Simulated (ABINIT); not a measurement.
Crystal: Te2Pd (Merenskyite).

```
CELL_PARAMETERS angstrom
4.03650 0.00000 0.00000
-2.01825 3.49571 0.00000
0.00000 0.00000 5.12620
ATOMIC_POSITIONS crystal
Te 0.66667 0.33333 0.75000
Te 0.33333 0.66667 0.25000
Pd 0.00000 0.00000 0.00000
```

Base run:

- Program: ABINIT 10.8.3 (patched build)
- Functional: PBE
- Potentials or basis: JTH PAW PBE v2.0
- Cutoff: 626 eV
- k mesh: 6 × 6 × 4
- Occupations: fermi-dirac, width 0.05 eV
- Spin: no spin polarisation

Its results: band gap on the k mesh none (metal or under the smearing width); pressure 7.7 GPa; largest force 1.087 eV/Å.

**Question.** The run is repeated on the same cell with these changes: functional from PBE to PBEsol; k mesh from 6 × 6 × 4 to 5 × 5 × 3. What comes out?

**Answer.** Band gap on the k mesh none (metal or under the smearing width); pressure 3.4 GPa; largest force 0.724 eV/Å.

Several settings changed at once, so the effect can't be laid on one alone.

Caveats: some runs use coarse meshes; the cell's inner coordinates are idealised or old, which leaves forces on the atoms; the PAW data sets were made with another functional, which shifts forces and pressure a little (some runs).

Wall-clock times with 3 atoms in the input: PBEsol single point, 34 s; PBE single point, 81 s. They ran on one thread of Intel Xeon 6975P-C (Granite Rapids). Launch command: `abinit run.abi > log 2>&1`. This isn't a like-for-like benchmark. The hosts were shared with other jobs, which can slow a run.
